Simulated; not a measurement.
SnS:

```
Sn S
1.0
     0.00000    2.90000    2.90000
     2.90000    0.00000    2.90000
     2.90000    2.90000    0.00000
Sn S
1 1
Cartesian
  2.9000 2.9000 2.9000
  0.0000 0.0000 0.0000
```

Measurements of this composition are mostly on another form, of space group No. 62.

Program: an electronic-structure code. Alike in all runs: task band structure; potentials or basis all-electron LAPW, scalar-relativistic; no spin polarisation; cell as given; k mesh 8 × 8 × 8; smearing fermi-dirac 0.05 eV; basis error allowed 0.001 eV/atom.

Question: Order these runs on this cell by their pressure, lowest first.
A. level PBEsol; cutoff (eV) 181
B. level BLYP; cutoff (eV) 182
C. level LDA; cutoff (eV) 182
D. level PBE; cutoff (eV) 181
E. level RPBE; cutoff (eV) 181

Answer: C (-3.4 GPa), A (-1.8 GPa), D (1.3 GPa), E (3.1 GPa), B (5.6 GPa).

Cost: 5 timed runs behind this (inputs of 2 atoms) took 9.1 to 9.5 s of wall time each (median 9.4 s), on one thread of Arm Neoverse V1. The hosts were shared, so the times are rough. The program was a development build.
